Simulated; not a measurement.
**Al₂Cu: ideal shear of a crystal plane**

All numbers below come from DFT PBEsol, scalar-relativistic, plane waves, PAW. Cutoff 420 eV, Γ-centred 11×16×4 k-points, Gaussian smearing of 0.15 eV. No spin polarisation. Energies are free energies at this smearing, counted from the undisturbed cell; pressure is positive in compression.

The starting cell (relaxed at this level; it needn't be the usual structure):

```xyz
9
Lattice="0.0000 -4.0842 0.0000 0.0000 0.0000 -2.8464 12.2525 0.0000 0.0000" Properties=species:S:1:pos:R:3 pbc="T T T"
Al    1.0208    0.0000   -1.4232
Al    5.1050    0.0000   -1.4232
Al    9.1892    0.0000   -1.4232
Al   11.2313   -2.0421   -1.4232
Al    3.0629   -2.0421   -1.4232
Al    7.1471   -2.0421   -1.4232
Cu    3.0629    0.0000    0.0000
Cu    7.1471    0.0000    0.0000
Cu   11.2313    0.0000    0.0000
```

The cut lies on the cell's a–b face, a (1 0 0) plane (indices in the standard cell, whose axes needn't be the Cartesian ones shown) of area 11.63 Å², between layers 2.04 Å apart. Vector c is tilted by f times 1·a + 0·b (length 4.084 Å) with the atoms' Cartesian places fixed: one unrelaxed fault a cell. The traction is dγ/du, the slope of γ against the slip u in Å. Some rows repeat others by symmetry and weren't run.

| f | γ (mJ/m²) | traction (GPa) |
| --- | --- | --- |
| 0.0000 | 0 | 0.0 |
| 0.1000 | 159 | 8.0 |
| 0.2000 | 669 | 17.1 |
| 0.3000 | 1513 | 23.1 |
| 0.4000 | 2398 | 17.8 |
| 0.5000 | 2790 | 0.0 |
| 0.6000 | 2398 | -17.8 |
| 0.7000 | 1513 | -23.1 |
| 0.8000 | 669 | -17.1 |
| 0.9000 | 159 | -8.0 |

Question: Read off the first barrier and the stress needed to climb it, and compare with Frenkel's sinusoid.

Answer: The first sampled maximum lies at f = 0.500, a slip of 2.04 Å, with γ ≈ 2790 mJ/m², which stands in for the unstable fault energy γ_us, and the steepest sampled slope before it is 23.1 GPa. A sinusoid γ = γ_us sin²(πu/λ) with its maximum there has λ = 4.08 Å and a largest slope πγ_us/λ = 21.5 GPa (1 mJ/m² per Å = 0.01 GPa).

Question: Is there a metastable fault on this line?

Answer: Apart from points where γ returns to about zero, no local minimum shows among the samples, so at this sampling the line offers no fault for a dislocation to split on; a fault can still lie off the line.

The cut is rigid; relaxing the faces lowers these energies and usually the stresses.

In a metal these slopes depend on the k mesh and the smearing.

Cost: 6 runs of about 10 core-minutes in all, on Intel Xeon Processor @ 2.70GHz (shared hosts).